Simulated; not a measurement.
VN, DFT, PBE, all-electron PAW with datasets made for the crystal, scalar-relativistic, run on 1 thread of Arm Neoverse V1 on a shared host.

The cell is COD entry 9008765, as deposited and not checked against the literature; nothing was relaxed. The listed cell was then made from it by scaling, straining or moving an atom.

Command: `dft run input.yaml --threads 1 --pin off --max-ram 3072MiB --backend cpu --events-out ev --progress --plain --runs-dir out`

```yaml
crystal:
  lattice:
    - [0.04128, 2.08464, 2.08464]
    - [2.08464, 0.04128, 2.08464]
    - [2.08464, 2.08464, 0.04128]
  atoms:
    - { symbol: V, position: [0.0, 0.0, 0.0], spin: 1.5 }
    - { symbol: "N", position: [0.5, 0.5, 0.5] }
magnetization:
  spin_polarized: true
kpoints:
  mp_grid: { grid: [14, 14, 14] }
scf:
  occupations: { method: fermi_dirac, width: 0.08 }
hamiltonian:
  xc: pbe
  pseudopotentials: { kind: all_electron, datasets: crystal }
output:
  forces: true
  stress: true
  eigenvalues: true
  efg: { contact_densities: true }
```

How large is the problem that the program sets up?

288 irreducible k-points, 333 plane waves at Γ, 15 bands.

About how long does it take, and how much memory does it use?

65 s of wall time for 7 SCF iterations, with a peak of 0.98 GiB. Times on shared machines scatter by tens of per cent.

And the same cell and mesh by PAW (frozen-core files), asked for forces, stress, eigenvalues, efg, on the same hardware?

17 s, peak memory 0.45 GiB.
